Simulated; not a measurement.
## Li$_{3}$Mg: what symmetry allows forces and stress to be

```xyz
4
Lattice="3.2253 -0.0043 0.0000 -0.0072 5.0464 0.0000 0.0000 0.0000 5.5907" Properties=species:S:1:pos:R:3 pbc="T T T"
Li    0.0000    0.0000    5.6389
Li    1.6126   -0.0022    2.9807
Li    1.6090    2.5210    4.5323
Mg   -0.0036    2.5232    1.7568
```

Method: DFT PBE, scalar-relativistic, plane waves, PAW.

Settings: cutoff 420 eV, Γ-centred mesh 14×8×8 on the computed 4-atom cell, Gaussian smearing of 0.10 eV; no spin polarisation.

This distorted cell has space group P2, with 2 operations.

Q: Without a calculation: in which directions can each atom feel a force?

A: A force must be left unchanged by every operation that keeps its atom in place, so it lies in the space that those operations leave fixed. Atoms that the group maps onto each other feel forces of one size.
| atom | site symmetry | operations at the site | equivalent to atom | allowed force (Cartesian) |
| --- | --- | --- | --- | --- |
| Li1 | 2 | 2 | 1 | along (0.00, 0.00, 1.00) |
| Li2 | 2 | 2 | 2 | along (0.00, 0.00, 1.00) |
| Li3 | 2 | 2 | 3 | along (0.00, 0.00, 1.00) |
| Mg4 | 2 | 2 | 4 | along (0.00, 0.00, 1.00) |

That leaves 4 independent force components of 12, tied by 1 condition that the forces sum to zero, so 3 remain. A relaxation in this cell that keeps the symmetry moves the atoms in these directions alone.

Q: And the stress tensor?

A: It must be invariant under the point group, which leaves 4 independent components: yz, xz vanish.

Q: Do the computed values obey this?

A: Yes. Forces (eV/Å):
```
Li1  0.000  0.000  0.042
Li2  0.000  0.000 -0.238
Li3  0.000  0.000  0.078
Mg4  0.000  0.000  0.119
```

Stress (GPa, compression positive, xx yy zz yz xz xy): -2.80 -0.50 -1.70 0.00 0.00 0.00. The program imposes the same operations on density, forces and stress, so this confirms the analysis and is no independent test of the calculation.

The PBE single point behind this (4 atoms in its input) took 32 s of wall time on one thread (processor not recorded). The program was a development build.
